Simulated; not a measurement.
This log comes from an electronic-structure code, run on a 12-atom cell of ZrO₂ started from a crystallographic database. The geometry is the PBEsol minimum.

The cell given to it:
```cif
data_structure
_symmetry_space_group_name_H-M 'P 1'
_symmetry_Int_Tables_number 1
_cell_length_a 5.2567
_cell_length_b 5.0501
_cell_length_c 5.0705
_cell_angle_alpha 90.000
_cell_angle_beta 90.000
_cell_angle_gamma 90.000
_cell_volume 134.61
loop_
_atom_site_label
_atom_site_type_symbol
_atom_site_fract_x
_atom_site_fract_y
_atom_site_fract_z
_atom_site_occupancy
Zr1 Zr 0.96864 0.73278 0.75268 1
Zr2 Zr 0.03136 0.26722 0.25268 1
Zr3 Zr 0.46864 0.26722 0.75268 1
Zr4 Zr 0.53136 0.73278 0.25268 1
O1 O 0.63285 0.92996 0.89133 1
O2 O 0.36715 0.07004 0.39133 1
O3 O 0.13285 0.07004 0.89133 1
O4 O 0.86715 0.92996 0.39133 1
O5 O 0.76795 0.46182 0.99999 1
O6 O 0.23205 0.53818 0.49999 1
O7 O 0.26795 0.53818 0.99999 1
O8 O 0.73205 0.46182 0.49999 1
```

Main lines of the log:
```
Crystal: 12 atoms, lattice volume = 134.606 Å³
Basis set: ecut = 420 eV, 2613 PW (Γ)
Bands: 60, of which v1, the nominal top of the filled ones, is band 48 counted from 1 (47 counted from 0)
Symmetry: 4 space group operations
k-points: 36 of 64 (irreducible under 1 space group operation, time reversal used)
preconditioner: auto → Resta (q_TF=auto, 2.579 Å⁻¹)  ε∞=4.3  [insulator: Δε(μ)=3.699 eV  ℏωp=30.0 eV]
SCF converged after 9 iterations
Free energy (F): -21022.877168 eV
Fermi energy:    11.195452 eV
--- Per-component energies (eV) ---
  E_band       = -297.611563
  E_kinetic    = 2746.216899
  E_local      = -4701.681902
  E_nonlocal   = 694.990452
  E_hartree    = 1544.912992
  E_xc         = -1234.188665
  E_vxc        = -1521.831491
  E_paw        = -12814.334030
  E_vpaw       = -605.151491
  E_ewald      = -7259.757947
  E_core_change = 0.945185
--- Phonons (Γ-DFPT): 9 representative perturbations + reference, on 36 of 64 k-points ---
  Γ frequencies (cm⁻¹): 0.00 0.00 0.00 124.19 165.98 166.29 183.27 183.49 184.40 192.21 229.78 252.42 291.90 293.05 299.73 304.15 321.70 330.23 338.01 351.88 371.14 387.08 387.64 388.64 442.53 456.74 460.72 497.74 529.81 553.65 559.79 603.87 623.81 654.83 667.39 711.07
  ε∞ (high-frequency dielectric tensor):
        5.418432     0.000000     0.000000
        0.000000     5.731200     0.000000
        0.000000     0.000000     5.429298
  ε⁰ (static dielectric tensor: ions relaxed, cell fixed):
       22.554745     0.000000     0.000000
        0.000000    28.809345     0.000000
        0.000000     0.000000    27.199721
  ε⁰ − ε∞ (ionic part):
       17.136313     0.000000     0.000000
        0.000000    23.078144     0.000000
        0.000000     0.000000    21.770423
  Born effective charges Z* (e; rows j = field, columns β = displacement):
    site 0:
         5.31176    0.03127    0.02724
        -0.38319    5.71330    0.17461
        -0.06328    0.27715    5.17701
    site 1:
         5.31176    0.03127   -0.02724
        -0.38319    5.71330   -0.17461
         0.06328   -0.27715    5.17701
    site 2:
         5.31176   -0.03127    0.02724
         0.38319    5.71330   -0.17461
        -0.06328   -0.27715    5.17701
    site 3:
         5.31176   -0.03127   -0.02724
         0.38319    5.71330    0.17461
         0.06328    0.27715    5.17701
    site 4:
        -2.57275    1.07178    0.32333
         0.83278   -3.08038    0.76827
         0.33351    0.75723   -2.58443
    site 5:
        -2.57275    1.07178   -0.32333
         0.83278   -3.08038   -0.76827
        -0.33351   -0.75723   -2.58443
    site 6:
        -2.57275   -1.07178    0.32333
        -0.83278   -3.08038   -0.76827
         0.33351   -0.75723   -2.58443
    site 7:
        -2.57275   -1.07178   -0.32333
        -0.83278   -3.08038    0.76827
        -0.33351    0.75723   -2.58443
    site 8:
        -2.73901    0.12858   -0.25616
         0.09155   -2.63292    0.27677
        -0.30145    0.19343   -2.59258
    site 9:
        -2.73901    0.12858    0.25616
         0.09155   -2.63292   -0.27677
         0.30145   -0.19343   -2.59258
    site 10:
        -2.73901   -0.12858   -0.25616
        -0.09155   -2.63292   -0.27677
        -0.30145   -0.19343   -2.59258
    site 11:
        -2.73901   -0.12858    0.25616
        -0.09155   -2.63292    0.27677
         0.30145    0.19343   -2.59258
  ε∞ is read to err by 2.1e-2, Z* by 2.2e-2 e
  optical modes at Γ without the LO–TO term, one row a degenerate level:
      ω (cm⁻¹)  modes    IR ((D/Å)²/amu)
        124.19      1             7.7739
        165.98      1             0.0000
        166.29      1             0.0830
        183.27      1             0.0000
        183.49      1             4.1019
        184.40      1             7.2763
        192.21      1             0.0000
        229.78      1            33.8146
        252.42      1            26.7957
        291.90      1             0.4930
        293.05      1             3.6222
        299.73      1             0.0000
        304.15      1             7.0968
        321.70      1            52.8145
        330.23      1             9.1287
        338.01      1            28.7619
        351.88      1             0.4173
        371.14      1             4.4725
        387.08      1            49.9008
        387.64      1             0.0000
        388.64      1            56.1392
        442.53      1            37.2405
        456.74      1             3.8734
        460.72      1             0.0000
        497.74      1            12.4111
        529.81      1             0.1034
        553.65      1             0.0000
        559.79      1             1.8663
        603.87      1             3.8847
        623.81      1             0.0000
        654.83      1             0.0000
        667.39      1             0.7777
        711.07      1             9.8430
  optical modes at Γ + LO–TO along q̂ = [1.0000, 0.0000, 0.0000]:
      ω (cm⁻¹)  modes    IR ((D/Å)²/amu)
        124.19      1             7.7739
        165.98      1             0.0000
        166.42      1             0.0026
        183.27      1             0.0000
        183.49      1             4.1019
        184.40      1             7.2763
        192.21      1             0.0000
        229.78      1            33.8146
        275.70      1             0.4798
        291.90      1             0.4930
        297.90      1             0.2161
        299.73      1             0.0000
        304.15      1             7.0968
        321.70      1            52.8145
        330.23      1             9.1287
        351.88      1             0.4173
        357.25      1             0.4311
        371.14      1             4.4725
        387.64      1             0.0000
        388.64      1            56.1392
        442.53      1            37.2405
        452.77      1             0.3671
        460.72      1             0.0000
        497.74      1            12.4111
        529.81      1             0.1034
        553.65      1             0.0000
        559.79      1             1.8663
        585.20      1            11.1674
        623.81      1             0.0000
        654.83      1             0.0000
        659.79      1            12.1548
        708.04      1            92.8807
        711.07      1             9.8430
  optical modes at Γ + LO–TO along q̂ = [0.0000, 1.0000, 0.0000]:
      ω (cm⁻¹)  modes    IR ((D/Å)²/amu)
        124.19      1             7.7739
        165.98      1             0.0000
        166.29      1             0.0830
        183.27      1             0.0000
        183.49      1             4.1019
        190.41      1             0.0837
        192.21      1             0.0000
        252.42      1            26.7957
        271.22      1             1.0909
        291.90      1             0.4930
        293.05      1             3.6222
        299.73      1             0.0000
        312.19      1             0.3303
        321.70      1            52.8145
        338.01      1            28.7619
        341.53      1             0.5733
        351.88      1             0.4173
        371.14      1             4.4725
        387.08      1            49.9008
        387.64      1             0.0000
        442.53      1            37.2405
        456.74      1             3.8734
        460.72      1             0.0000
        478.89      1             2.7124
        529.67      1             0.0295
        553.65      1             0.0000
        559.79      1             1.8663
        603.87      1             3.8847
        623.81      1             0.0000
        639.26      1            45.5829
        654.83      1             0.0000
        667.39      1             0.7777
        778.77      1            85.4102
  optical modes at Γ + LO–TO along q̂ = [0.0000, 0.0000, 1.0000]:
      ω (cm⁻¹)  modes    IR ((D/Å)²/amu)
        142.89      1             0.3410
        165.98      1             0.0000
        166.29      1             0.0830
        183.27      1             0.0000
        184.40      1             7.2763
        192.21      1             0.0000
        193.47      1             0.3665
        229.78      1            33.8146
        252.42      1            26.7957
        292.14      1             0.0047
        293.05      1             3.6222
        299.73      1             0.0000
        304.15      1             7.0968
        330.23      1             9.1287
        338.01      1            28.7619
        351.51      1             0.0191
        365.00      1             0.3989
        387.08      1            49.9008
        387.64      1             0.0000
        388.64      1            56.1392
        396.53      1             2.0869
        456.74      1             3.8734
        460.72      1             0.0000
        497.74      1            12.4111
        529.81      1             0.1034
        553.65      1             0.0000
        554.59      1             1.9545
        603.87      1             3.8847
        623.81      1             0.0000
        654.83      1             0.0000
        667.39      1             0.7777
        680.00      1           104.0084
        711.07      1             9.8430
```

Task: What input produced it? Give the YAML.

Result:
```yaml
crystal:
  # lattice and atoms as above
kpoints:
  mp_grid: { grid: [4, 4, 4] }
hamiltonian:
  xc: pbesol
scf:
  occupations: { method: fixed }
phonons:
  method: dfpt
  dielectric: true
  qpoints: [[0, 0, 0]]
  rigid_motions: translations
```
There is no exchange loop, so no exact exchange. Frequencies at Γ with ε∞ and Born charges come from phonons by dfpt with dielectric on. Close relatives of this functional can't be ruled out from these lines alone. This is the file that was run; thresholds and some counts can't be read off the log exactly.

Command: `dft run input.yaml --threads 4 --pin off --max-ram 7372MiB --backend cpu --events-out ev --progress --plain --runs-dir out`. Wall time 3.5 min on 4 threads of Arm Neoverse V1 (shared host), load about 0.6 per core; peak host memory 1.8 GiB.

Calculated for a static, non-magnetic cell.
